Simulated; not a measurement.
The system is CeIn3.

```xyz
4
Lattice="4.6907 0.0000 0.0000 0.0000 4.6907 0.0000 0.0000 0.0000 4.6907" Properties=species:S:1:pos:R:3 pbc="T T T"
Ce    0.0000    0.0000    0.0000
In    2.3454    2.3454    0.0000
In    2.3454    0.0000    2.3454
In    0.0000    2.3454    2.3454
```

Alike in all runs: program unnamed; functional PBEsol; potentials or basis built-in PAW; cutoff 420 eV (not typed: the program's choice for these potentials); k mesh 6 × 6 × 6; occupations fermi-dirac, width 0.05 eV.

The same cell was started in several ways:

```csv
start,free energy over the lowest (meV/atom),net moment (μB),site or absolute moments (μB),gap
"collinear spin, random start of up to 0.42 μB",0.0,0.76,Ce +0.69; In +0.01,none (metal or under the smearing width)
"collinear spin, ferromagnetic start of up to 2.5 μB",0.0,0.76,Ce +0.69; In +0.01,none (metal or under the smearing width)
no spin polarisation,6.2,-,-,none (metal or under the smearing width)
"collinear spin, ferromagnetic start of up to 1 μB",0.0,0.76,Ce +0.69; In +0.01,none (metal or under the smearing width)
```

Allowing spin polarisation gains 6 meV/atom. A still lower state may exist.

Caveats: without U or exact exchange the f levels are misplaced, which can close gaps and shift moments and volumes; the magnetic or orbital state may not be the lowest (some runs); spin-orbit coupling is left out, which moves the levels of the heavy elements (some runs).

Cost: 4 timed runs behind this (PBEsol single point; inputs of 4 atoms) took 2.1 to 9.1 s of wall time each, on 2 threads of Arm Neoverse V1. Launch command: `dft run input.yaml --threads 2 --pin off --max-ram 5632MiB --backend cpu --events-out ev --progress --plain --runs-dir out`. The hosts were shared with other jobs. The program was a development build.
